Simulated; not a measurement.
Crystal: InP.

```xyz
4
Lattice="4.1681 0.0000 0.0000 -2.0841 3.6097 0.0000 0.0000 0.0000 6.8400" Properties=species:S:1:pos:R:3 pbc="T T T"
In    0.0000    2.4065    0.0013
In    2.0841    1.2032    3.4213
P     0.0000    2.4065    2.5637
P     2.0841    1.2032    5.9837
```

Measurements of this composition are mostly on another form, of space group No. 216.

```yaml
Program: an electronic-structure code
Task: relaxation of cell and atoms
Functional: PBEsol
Dispersion: D3(BJ)
Potentials_or_basis: built-in PAW
Cutoff: "420 eV (not typed: the program's choice for these potentials)"
k_mesh: 7 × 7 × 4
Occupations: fermi-dirac, width 0.05 eV
Spin: no spin polarisation
```

At the start: volume 25.73 Å³/atom.

**Question.** How do energy, volume and symmetry change on relaxing?

**Answer.** It ends after 5 steps and the volume is 24.67 Å³/atom (-4.1 %); space group P6_3mc (No. 186, to 0.05 Å).

Step by step:
```
step  energy change (eV)  largest force (eV/Å)  volume (Å³)
   1              0.0000                0.0038       102.91
   2             -0.0360                0.0036        97.63
   3             -0.0383                0.0002        98.78
   4             -0.0384                0.0006        98.69
   5             -0.0375                0.0005        98.69
```

Final structure:
```yaml
crystal:
  lattice:
    - [4.10982, 0.00000, 0.00000]
    - [-2.05491, 3.55921, 0.00000]
    - [0.00000, 0.00000, 6.74703]
  atoms:
    - { symbol: In, position: [0.33333, 0.66667, 0.00029] }
    - { symbol: In, position: [0.66667, 0.33333, 0.50029] }
    - { symbol: P, position: [0.33333, 0.66667, 0.37471] }
    - { symbol: P, position: [0.66667, 0.33333, 0.87471] }
```

Caveat: the plane-wave basis is chosen anew once the cell has moved, so the energies of steps on either side of that aren't comparable; the PAW data sets come from PBE, with cores solved anew for the run's functional, which leaves a small shift of forces and pressure.

The PBEsol+D3(BJ) cell relaxation behind this (4 atoms in its input) took 12 s (wall time) on 2 threads of Arm Neoverse V1, with a peak memory of 0.35 GiB. Launch command: `dft run input.yaml --threads 2 --pin off --max-ram 5120MiB --backend cpu --events-out ev --progress --plain --runs-dir out`. The host was shared, so the time is rough. The program was a development build.
